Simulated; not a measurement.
MgTe under changes of volume

One of the cells (26.262 Å³/atom); the others are scaled copies at fixed shape and fractional positions:

```
Te Mg
1.0
     0.00000    2.97240    2.97240
     2.97240    0.00000    2.97240
     2.97240    2.97240    0.00000
Te Mg
1 1
Direct
  0.50000 0.50000 0.50000
  0.00000 0.00000 0.00000
```

The cell comes from a database or a generator and needn't be the stable form of this composition.

```yaml
Program: an electronic-structure code
Functional: PBE
Potentials_or_basis: built-in PAW
Cutoff: "420 eV (not typed: the program's choice for these potentials)"
k_mesh: 8 × 8 × 8
Occupations: fermi-dirac, width 0.05 eV
Spin: no spin polarisation
```

```csv
volume (Å³/atom),energy over the lowest point (meV/atom),pressure (GPa),gap on the mesh (eV)
24.686,?,?,?
25.211,12.55,2.9,0.48
25.736,4.90,1.8,0.47
26.262,0.83,0.7,0.46
26.787,0.00,-0.2,0.45
27.312,2.08,-1.0,0.43
27.837,6.79,-1.8,0.42
```

Task: What does the run at 24.686 Å³/atom give?

Result: Energy over the lowest point 24.17 meV/atom; pressure 4.2 GPa; gap on the mesh 0.49 eV.

Worked out: A Birch-Murnaghan fit of order 3 (a polynomial in V^(-2/3)) to the other rows has its minimum at 26.67 Å³/atom with B0 = V·E''(V) = 46 GPa and B' = 4.2. It gives 24.18 meV/atom at 24.686 Å³/atom, against the run's 24.17, and -dE/dV = 4.2 GPa, against 4.2. A straight line through the other rows of the gap, of slope -0.619 eV per unit of ln V, extrapolates to 0.50 eV, against the run's 0.49.

Energies are extrapolated to zero smearing.

Caveats: spin-orbit coupling is left out, which moves the levels of the heavy elements.

A mesh can miss the band edges.

Cost: 7 timed runs behind this (PBE single point; inputs of 2 atoms) took 0.47 to 0.67 s of wall time each (median 0.5 s), on 2 threads of Intel Xeon 6975P-C (Granite Rapids). Launch command: `dft run input.yaml --threads 2 --pin off --max-ram 5120MiB --backend cpu --events-out ev --progress --plain --runs-dir out`. The hosts were shared, and the program was a development build.
